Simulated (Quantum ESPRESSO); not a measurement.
# BaFeO3 (Pm-3m) in Quantum ESPRESSO: equation of state, part 2 of 2

Quantum ESPRESSO 7.5. The steps go on from the part before.

**8. Single point, PBEsol, collinear spin, ferromagnetic start, 13.77 Å³/atom**

Input file pw.in:

```
&CONTROL
  calculation = 'scf'
  prefix = 'pwscf'
  outdir = './tmp'
  pseudo_dir = './pseudo'
  tstress = .true.
  disk_io = 'nowf'
/
&SYSTEM
  ibrav = 0
  nat = 5
  ntyp = 3
  ecutwfc = 56
  ecutrho = 448
  nbnd = 34
  occupations = 'smearing'
  smearing = 'fd'
  degauss = 0.00367493
  nspin = 2
  starting_magnetization(1) = 0
  starting_magnetization(2) = 0.1875
  starting_magnetization(3) = 0
/
&ELECTRONS
  conv_thr = 1d-09
  electron_maxstep = 120
  mixing_beta = 0.3
/
ATOMIC_SPECIES
Ba   137.3270 ba_pbesol_v1.uspp.F.UPF
Fe    55.8450 fe_pbesol_v1.5.uspp.F.UPF
O     15.9990 o_pbesol_v1.2.uspp.F.UPF
CELL_PARAMETERS angstrom
   4.0988435461    0.0000000000    0.0000000000
   0.0000000000    4.0988435461    0.0000000000
   0.0000000000    0.0000000000    4.0988435461
ATOMIC_POSITIONS crystal
Ba     0.0000000000    0.0000000000    0.0000000000
Fe     0.5000000000    0.5000000000    0.5000000000
O      0.5000000000    0.0000000000    0.5000000000
O      0.0000000000    0.5000000000    0.5000000000
O      0.5000000000    0.5000000000    0.0000000000
K_POINTS automatic
7 7 7 0 0 0
```

Potentials or basis: GBRV 1.5 PBEsol.

Run with:

```bash
> OMP_NUM_THREADS=1 mpirun -n 2 pw.x -nk 2 -in pw.in > pw.out
```

pw.out:

```text
This program is part of the open-source Quantum ESPRESSO suite
     for quantum simulation of materials; please cite
[... 13 lines left out ...]
     --------------------
     sticks:   dense  smooth     PW     G-vecs:    dense   smooth      PW
     Sum        2145    1085    305                74269    26193    4139

     Using Slab Decomposition

     bravais-lattice index     =            0
     lattice parameter (alat)  =       7.7457  a.u.
     unit-cell volume          =     464.7085 (a.u.)^3
     number of atoms/cell      =            5
     number of atomic types    =            3
     number of electrons       =        44.00
     number of Kohn-Sham states=           34
     kinetic-energy cutoff     =      56.0000  Ry
     charge density cutoff     =     448.0000  Ry
     scf convergence threshold =      1.0E-09
     mixing beta               =       0.3000
     number of iterations used =            8  plain     mixing
     Exchange-correlation= SLA  PW   PSX  PSC
                           (   1   4  10   8   0   0   0)

     celldm(1)=   7.745692  celldm(2)=   0.000000  celldm(3)=   0.000000
     celldm(4)=   0.000000  celldm(5)=   0.000000  celldm(6)=   0.000000

     crystal axes: (cart. coord. in units of alat)
               a(1) = (   1.000000   0.000000   0.000000 )
               a(2) = (   0.000000   1.000000   0.000000 )
               a(3) = (   0.000000   0.000000   1.000000 )

     reciprocal axes: (cart. coord. in units 2 pi/alat)
               b(1) = (  1.000000  0.000000  0.000000 )
               b(2) = (  0.000000  1.000000  0.000000 )
[... 293 lines left out ...]

          k = 0.0000 0.0000 0.0000 (  3287 PWs)   bands (ev):

   -80.9728 -47.0597 -47.0597 -47.0597 -15.8805  -8.2006  -7.2430  -7.2430
    -1.0525  -1.0525  -1.0525   5.5073   5.5073   5.5073   5.6288   5.6288
     5.6288   6.4073   6.4073   7.6302   7.6302   7.6302   8.3876   8.3876
     8.3876  13.9059  13.9059  14.5269  16.7412  16.7412  16.7412  18.5418
    20.2524  20.2526
[... 147 lines left out ...]
   -80.9728 -47.0600 -47.0600 -47.0600 -15.6929  -7.4873  -7.4046  -7.4046
    -1.5615  -1.5615  -1.4775   3.2272   3.6192   3.6192   4.7627   4.8385
     4.8385   8.1392   8.2132   8.2132   8.4413   8.4413   8.5141  10.6532
    10.6532  15.4145  15.4630  15.4630  18.4350  18.4350  19.4120  19.6348
    19.7736  19.7736

 ------ SPIN DOWN ----------

          k = 0.0000 0.0000 0.0000 (  3287 PWs)   bands (ev):

   -76.8783 -43.0814 -43.0814 -43.0814 -15.8673  -7.9039  -6.9082  -6.9082
    -1.0297  -1.0297  -1.0297   5.8323   5.8323   5.8323   8.0227   8.0227
     8.0227   8.7028   8.7028   8.7028   8.9547   8.9547   8.9547   9.7444
     9.7444  13.9651  13.9651  14.9770  16.8977  16.8977  16.8977  19.2862
    20.2854  20.2858
[... 147 lines left out ...]
   -76.8784 -43.0820 -43.0820 -43.0820 -15.6839  -7.1858  -7.1000  -7.1000
    -1.5183  -1.5183  -1.4357   3.5177   5.1440   5.1440   6.3934   6.5340
     6.5340   8.8607   8.8607   8.9417  10.4931  10.5082  10.5082  12.6633
    12.6633  15.5306  15.5778  15.5778  18.4782  18.4782  19.4541  19.6928
    19.7929  19.7930

     the Fermi energy is     9.0487 ev

!    total energy              =    -417.31326855 Ry
     estimated scf accuracy    <          5.4E-10 Ry
     smearing contrib. (-TS)   =      -0.00054606 Ry
     internal energy E=F+TS    =    -417.31272249 Ry

     The total energy is F=E-TS. E is the sum of the following terms:
     one-electron contribution =    -217.57296490 Ry
     hartree contribution      =     131.62314588 Ry
     xc contribution           =     -77.81357319 Ry
     ewald contribution        =    -253.54933029 Ry

     total magnetization       =     3.92 Bohr mag/cell
     absolute magnetization    =     4.01 Bohr mag/cell

     convergence has been achieved in  15 iterations

     Computing stress (Cartesian axis) and pressure

     negative rho (up, down):  4.423E-02 4.413E-02
          total   stress  (Ry/bohr**3)                   (kbar)     P=     -166.17
  -0.00112959   0.00000000   0.00000000         -166.17        0.00        0.00
   0.00000000  -0.00112959   0.00000000            0.00     -166.17        0.00
   0.00000000   0.00000000  -0.00112959            0.00        0.00     -166.17

=------------------------------------------------------------------------------=
   JOB DONE.
=------------------------------------------------------------------------------=
```

Run time: 76 s. Hardware: 2 MPI ranks of Arm Neoverse V1, shared host; peak memory 0.7 GiB.

What came out:

```yaml
Free_energy: -5677.8363 eV
Pressure: -16.6 GPa
Band_gap_on_the_k_mesh: none (metal or under the smearing width)
Net_moment: 3.92 μB per cell
Absolute_moment: 4.01 μB per cell
Site_moments: Ba +0.01; Fe +3.11; O +0.17 μB
Valence_electrons_inside_the_program's_atomic_spheres: Ba 6.98; Fe 13.13; O 5.45
```

Caveat: a cell with one magnetic atom can't hold antiferromagnetic order, which such compounds often take; semilocal functionals often make such compounds metallic where correlation or magnetic order opens a gap, which also shifts bond lengths.

**9. Equation of state, PBEsol, collinear spin, ferromagnetic start**

Potentials or basis: GBRV 1.5 PBEsol.

This step only gathers the single runs of the series.

Results:

- Equilibrium volume: 11.96 Å³/atom (rough: see the caveat)
- Bulk modulus: 165 GPa (rough)

Energy against volume, from the lowest point:
```tsv
volume (Å³/atom)	energy (meV/atom)
12.213	0.00
12.473	7.79
12.733	20.07
12.993	36.33
13.253	56.11
13.513	78.99
13.773	104.53
```

Caveat: the minimum lies near or beyond the end of the volumes run. Spin-orbit coupling is left out, which matters for the levels of Ba.
